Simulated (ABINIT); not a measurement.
# MgZnO2 (R-3m) in ABINIT: band structure with LDA

Aim: the band structure of MgZnO2 with LDA.

Program: ABINIT 10.8.3 (patched build). These are calculated values, not measurements. Logs are shortened: lines on timing, memory, paths and dates and some standing lists are left out, and cuts for length are marked. The log counts tension as positive stress, the text compression.

### 1 The crystal as given

It takes space group R-3m (No. 166, trigonal). Conventional cell: a = 3.044 Å, b = 3.044 Å, c = 14.839 Å, α = 90.00°, β = 90.00°, γ = 120.00°. Around Zn (site symmetry -3m) lie 6 O at 2.17 Å. Mg (site symmetry -3m) has 6 O at 2.12 Å as nearest neighbours. O (site symmetry 3m) has 3 Mg at 2.12 Å and 3 Zn at 2.17 Å as nearest neighbours.

The cell comes from a database or a generator and needn't be the stable form of this composition.

### 2 Band structure, LDA

File run.abi:

```
ndtset 2

pp_dirpath "./"
pseudos "Zn.LDA_PW-JTH.xml, Mg.LDA_PW-JTH.xml, O.LDA_PW-JTH.xml"

acell 3*1.0
rprim
     2.8758116592     1.6603506355     9.3474737418
    -2.8758116592     1.6603506355     9.3474737418
     0.0000000000    -3.3207012711     9.3474737418
ntypat 3
znucl 30 12 8
natom 4
typat 1 2 3 3
xred
     0.5000000000     0.5000000000     0.5000000000
     0.0000000000     0.0000000000     0.0000000000
     0.7470870000     0.7470870000     0.7470870000
     0.2529130000     0.2529130000     0.2529130000

ecut 625.861884 eV
pawecutdg 45.0

ixc 7

occopt 3
tsmear 0.05 eV

nstep 100

iomode 3
prtwf 0
prteig 0
prtebands 0
enunit 1
prtden1 1
prtvha1 1
prtvclmb1 1
prtpot1 1

kptopt1 1
ngkpt1 10 10 10
nshiftk1 1
shiftk1 0.0 0.0 0.0
nband1 21
tolvrs1 1.0e-9

iscf2 -2
getden2 1
nband2 27
nbdbuf2 4
tolwfr2 1.0e-11
kptopt2 -2
ndivsm2 5
prteig2 1
prtvol2 -3
kptbounds2
     0.0000000000     0.0000000000     0.0000000000
     0.5000000000     0.0000000000     0.0000000000
     0.5000000000     0.1877005693    -0.1877005693
```

Potentials or basis: JTH PAW LDA v2.0.

Started as:

```
$ abinit run.abi > log 2>&1
```

run.abo:

```text
.Version 10.8.3 of ABINIT
 DATASET    1 : space group R-3 m (#166); Bravais hR (rhombohedral)
================================================================================
 Values of the parameters that define the memory need for DATASET  1.
     intxc =       0    ionmov =       0      iscf =      17    lmnmax =      18
     lnmax =       6     mgfft =      45  mpssoang =       3    mqgrid =    3001
     natom =       4  nloc_mem =       2    nspden =       1   nspinor =       1
    nsppol =       1      nsym =      12    n1xccc =       1    ntypat =       3
    occopt =       3   xclevel =       1
       mpw =        1433          nfft =       91125          nkpt =         116
 PAW method is used; the additional fine FFT grid is defined by:
   mgfftf=        60    nfftf =    216000
================================================================================
================================================================================

 DATASET    2 : space group R-3 m (#166); Bravais hR (rhombohedral)
================================================================================
 Values of the parameters that define the memory need for DATASET  2.
     intxc =       0    ionmov =       0      iscf =      -2    lmnmax =      18
     lnmax =       6     mgfft =      45  mpssoang =       3    mqgrid =    3001
     natom =       4  nloc_mem =       2    nspden =       1   nspinor =       1
    nsppol =       1      nsym =      12    n1xccc =       1    ntypat =       3
    occopt =       3   xclevel =       1
       mpw =        1427          nfft =       91125          nkpt =          14
 PAW method is used; the additional fine FFT grid is defined by:
   mgfftf=        60    nfftf =    216000
================================================================================
================================================================================

--------------------------------------------------------------------------------
------------- Echo of variables that govern the present computation ------------
--------------------------------------------------------------------------------
 -outvars: echo values of preprocessed input variables --------
            acell      1.0000000000E+00  1.0000000000E+00  1.0000000000E+00 Bohr
              amu      6.53900000E+01  2.43050000E+01  1.59994000E+01
             ecut      2.30000000E+01 Hartree
           enunit           1
           getden1          0
           getden2          1
             iscf1         17
             iscf2         -2
              ixc           7
           jdtset        1    2
           kptopt1          1
           kptopt2         -2
         kptrlatt       10    0    0      0   10    0      0    0   10
          kptrlen1     5.75162332E+01
          kptrlen2     3.00000000E+01
            natom           4
            nband1         21
            nband2         27
           nbdbuf1          0
           nbdbuf2          4
           ndtset           2
           ndivsm1          0
           ndivsm2          5
            ngfft          45      45      45
          ngfftdg          60      60      60
             nkpt1        116
             nkpt2         14
            nstep         100
             nsym          12
           ntypat           3
           occopt           3
        pawecutdg      4.50000000E+01 Hartree
        prtebands           0
           prteig1          0
           prteig2          1
           prtpot1          1
           prtpot2          0
         prtvclmb1          1
         prtvclmb2          0
           prtvha1          1
           prtvha2          0
           prtvol1          0
           prtvol2         -3
            prtwf           0
            rprim      2.8758116592E+00  1.6603506355E+00  9.3474737418E+00
                      -2.8758116592E+00  1.6603506355E+00  9.3474737418E+00
                       0.0000000000E+00 -3.3207012711E+00  9.3474737418E+00
           shiftk1     0.00000000E+00  0.00000000E+00  0.00000000E+00
[... 326 lines left out ...]
 -2.4080E+00 -1.2112E+00 -1.2099E+00 -1.2099E+00 -4.0334E-01 -3.5464E-01
  1.1609E-02  5.6730E-02  5.6730E-02  7.7787E-02  7.7787E-02  9.9703E-02
  2.1386E-01  2.1386E-01  2.1405E-01  2.2454E-01  2.2454E-01  3.2208E-01
  4.6936E-01  6.3369E-01  7.4122E-01  7.4122E-01  8.2756E-01  8.2821E-01
  8.2821E-01  9.1879E-01  9.5703E-01
 Non-SCF case, kpt    2 (  0.06250  0.00000  0.00000), residuals and eigenvalues=
[... 115 lines left out ...]
  4.3635E-02  4.8096E-02  5.4184E-02  6.8350E-02  6.9191E-02  1.0581E-01
  1.1402E-01  1.3032E-01  1.4397E-01  2.0107E-01  2.0751E-01  5.0100E-01
  5.6402E-01  5.8206E-01  6.3210E-01  6.5232E-01  6.5987E-01  7.6051E-01
  7.9137E-01  9.3189E-01  9.5598E-01
 Non-SCF case, kpt   14 (  0.50000  0.18770 -0.18770), residuals and eigenvalues=
  8.49E-12  8.13E-12  3.28E-12  6.16E-12  1.18E-12  5.24E-12  2.85E-12  5.13E-12
  6.68E-12  7.64E-12  5.95E-12  9.23E-12  4.48E-12  5.04E-12  5.55E-12  3.52E-12
  5.93E-12  9.20E-12  6.12E-12  1.37E-12  3.21E-12  4.08E-12  5.53E-12  3.97E-12
  8.43E-12  1.18E-09  2.51E-10
 -2.4078E+00 -1.2113E+00 -1.2111E+00 -1.2108E+00 -3.4909E-01 -3.4856E-01
  4.3536E-02  4.7030E-02  5.4952E-02  6.1589E-02  7.1070E-02  1.0389E-01
  1.1032E-01  1.4298E-01  1.4410E-01  2.0238E-01  2.0967E-01  4.9430E-01
  5.6413E-01  5.6725E-01  6.3849E-01  6.5470E-01  6.5939E-01  7.7191E-01
  8.0697E-01  8.9624E-01  9.2657E-01

--- !ResultsGS
iteration_state: {dtset: 2, }
comment   : Summary of ground state results
lattice_vectors:
- [  2.8758117,   1.6603506,   9.3474737, ]
- [ -2.8758117,   1.6603506,   9.3474737, ]
- [  0.0000000,  -3.3207013,   9.3474737, ]
lattice_lengths: [   9.91979,    9.91979,    9.91979, ]
lattice_angles: [ 33.705,  33.705,  33.705, ] # degrees, (23, 13, 12)
lattice_volume:   2.6779703E+02
convergence: {deltae:  0.000E+00, res2:  0.000E+00, residm:  9.989E-12, diffor:  0.000E+00, }
etotal    :  -1.60455656E+02
entropy   :   0.00000000E+00
fermie    :   2.81315268E-01
cartesian_stress_tensor: null
pressure_GPa: null
xred      :
- [  5.0000E-01,   5.0000E-01,   5.0000E-01, Zn]
- [  0.0000E+00,   0.0000E+00,   0.0000E+00, Mg]
- [  7.4709E-01,   7.4709E-01,   7.4709E-01,  O]
- [  2.5291E-01,   2.5291E-01,   2.5291E-01,  O]
cartesian_forces: null
force_length_stats: {min: null, max: null, mean: null, }
...

 Integrated electronic density in atomic spheres:
 ------------------------------------------------
 Atom  Sphere_radius  Integrated_density
    1        2.30770         10.72835246
    2        1.90158          8.27138217
    3        1.41465          4.52908576
    4        1.41465          4.52908576

================================================================================

 ----iterations are completed or convergence reached----

 Mean square residual over all n,k,spin=   51.137E-13; max=  99.885E-13
 reduced coordinates (array xred) for    4 atoms
       0.500000000000      0.500000000000      0.500000000000
       0.000000000000      0.000000000000      0.000000000000
       0.747087000000      0.747087000000      0.747087000000
       0.252913000000      0.252913000000      0.252913000000

 cartesian coordinates (angstrom) at end:
    1      0.00000000000000    -0.00000000002646     7.41970512047851
    2      0.00000000000000     0.00000000000000     0.00000000000000
    3      0.00000000000000    -0.00000000003953    11.08633047868586
    4     -0.00000000000000    -0.00000000001338     3.75307976227117
 length scales=  1.000000000000  1.000000000000  1.000000000000 bohr
              =  0.529177210544  0.529177210544  0.529177210544 angstroms
 Eigenvalues (   eV  ) for nkpt=  14  k points:
 kpt#   1, nband= 27, wtk=  1.00000, kpt=  0.0000  0.0000  0.0000 (reduced coord)
 -65.52371  -32.95928  -32.92256  -32.92256  -10.97554   -9.65019    0.31591    1.54370
   1.54370    2.11670    2.11670    2.71306    5.81930    5.81930    5.82465    6.11007
   6.11007    8.76436   12.77190   17.24355   20.16973   20.16973   22.51908   22.53686
  22.53686   25.00147   26.04220
 kpt#   2, nband= 27, wtk=  1.00000, kpt=  0.0625  0.0000  0.0000 (reduced coord)
 -65.52352  -32.95889  -32.92459  -32.92301  -10.93689   -9.64049    0.37363    1.53443
   1.55713    2.10268    2.10867    2.71188    5.50793    5.68004    5.79298    6.08822
   6.12351    9.06908   12.97575   17.19107   19.73433   20.22297   21.83501   22.55732
  22.58786   25.77461   26.14993
 kpt#   3, nband= 27, wtk=  1.00000, kpt=  0.1250  0.0000  0.0000 (reduced coord)
 -65.52301  -32.95777  -32.93037  -32.92432  -10.82447   -9.61281    0.53747    1.51262
   1.59251    2.05339    2.09019    2.70625    4.91364    5.26048    5.71015    6.03395
   6.09999    9.75808   13.51678   17.02751   18.84738   20.35630   20.70784   22.58562
  22.61231   24.68021   26.97406
 kpt#   4, nband= 27, wtk=  1.00000, kpt=  0.1875  0.0000  0.0000 (reduced coord)
 -65.52225  -32.95611  -32.93900  -32.92628  -10.64886   -9.57170    0.77272    1.50251
[... 39 lines left out ...]
 -65.51862  -32.96748  -32.94869  -32.94801   -9.53542   -9.49821    1.11167    1.23562
   1.50479    1.95497    2.02941    2.90448    2.99852    3.59818    4.04607    5.45106
   5.57018   13.59172   15.19329   16.56747   17.00993   17.48871   17.95854   20.72342
  21.14773   25.76129   26.88316
 kpt#  13, nband= 27, wtk=  1.00000, kpt=  0.5000  0.1502 -0.1502 (reduced coord)
 -65.51848  -32.96188  -32.95621  -32.94772   -9.49653   -9.48482    1.18737    1.30877
   1.47443    1.85991    1.88280    2.87915    3.10253    3.54606    3.91763    5.47149
   5.64659   13.63302   15.34764   15.83879   17.20044   17.75044   17.95585   20.69441
  21.53433   25.35811   26.01347
 kpt#  14, nband= 27, wtk=  1.00000, kpt=  0.5000  0.1877 -0.1877 (reduced coord)
 -65.51849  -32.96229  -32.95559  -32.94776   -9.49918   -9.48488    1.18467    1.27976
   1.49533    1.67593    1.93391    2.82689    3.00195    3.89082    3.92124    5.50699
   5.70531   13.45068   15.35068   15.43578   17.37407   17.81530   17.94280   21.00461
  21.95881   24.38792   25.21321

== END DATASET(S) ==============================================================
================================================================================

 -outvars: echo values of variables after computation  --------
            acell      1.0000000000E+00  1.0000000000E+00  1.0000000000E+00 Bohr
           etotal1    -1.6045565617E+02
            fcart1     4.3368086899E-19 -0.0000000000E+00 -0.0000000000E+00
                       4.3368086899E-19 -0.0000000000E+00 -0.0000000000E+00
                       1.4794233124E-18 -4.7306333742E-19  6.2583304623E-03
                      -2.3467850504E-18  4.7306333742E-19 -6.2583304623E-03
            rprim      2.8758116592E+00  1.6603506355E+00  9.3474737418E+00
                      -2.8758116592E+00  1.6603506355E+00  9.3474737418E+00
                       0.0000000000E+00 -3.3207012711E+00  9.3474737418E+00
           strten1     4.2569978817E-04  4.2569978889E-04  4.4384895736E-04
                       4.7659755023E-14  0.0000000000E+00  0.0000000000E+00
           xangst      3.3023298002E-17 -2.6458980217E-11  7.4197051205E+00
                       0.0000000000E+00  0.0000000000E+00  0.0000000000E+00
                       1.1101078234E-16 -3.9534620327E-11  1.1086330479E+01
                      -1.0371465866E-16 -1.3383632747E-11  3.7530797623E+00
             xred      5.0000000000E-01  5.0000000000E-01  5.0000000000E-01
                       0.0000000000E+00  0.0000000000E+00  0.0000000000E+00
                       7.4708700000E-01  7.4708700000E-01  7.4708700000E-01
                       2.5291300000E-01  2.5291300000E-01  2.5291300000E-01
 Calculation completed.
```

It took 14 min on 1 thread of Arm Neoverse V2, shared host; peak memory 0.23 GiB.

What came out:

```yaml
Free_energy: -4366.2208 eV
Pressure: -12.7 GPa
Largest_force: 0.322 eV/Å
Band_gap_on_the_k_mesh: 2.33 eV, indirect (least direct gap 2.65 eV)
Band_gap_along_the_path: 2.64 eV, indirect (least direct gap 2.65 eV)
Valence_electrons_inside_the_program's_atomic_spheres: Zn 10.73; Mg 8.27; O 4.53
```

Forces in eV/Å, atoms in the order of the input:
```
Zn   0.000  0.000  0.000
Mg   0.000  0.000  0.000
O    0.000  0.000  0.322
O    0.000  0.000 -0.322
```

Levels at the corners of the path, in eV from the valence-band top:
```csv
point,band 13,band 14,band 15,band 16,band 17,band 18,band 19,band 20,band 21,band 22
Γ,-0.30,-0.30,-0.30,-0.01,-0.01,2.64,6.65,11.12,14.05,14.05
L,-2.86,-2.26,-1.30,-0.91,-0.32,6.97,8.15,10.68,10.76,11.49
B1,-3.12,-2.23,-2.20,-0.62,-0.42,7.33,9.23,9.31,11.25,11.69
```

Expect the measured gap to be larger: semilocal functionals such as LDA lack the derivative discontinuity.
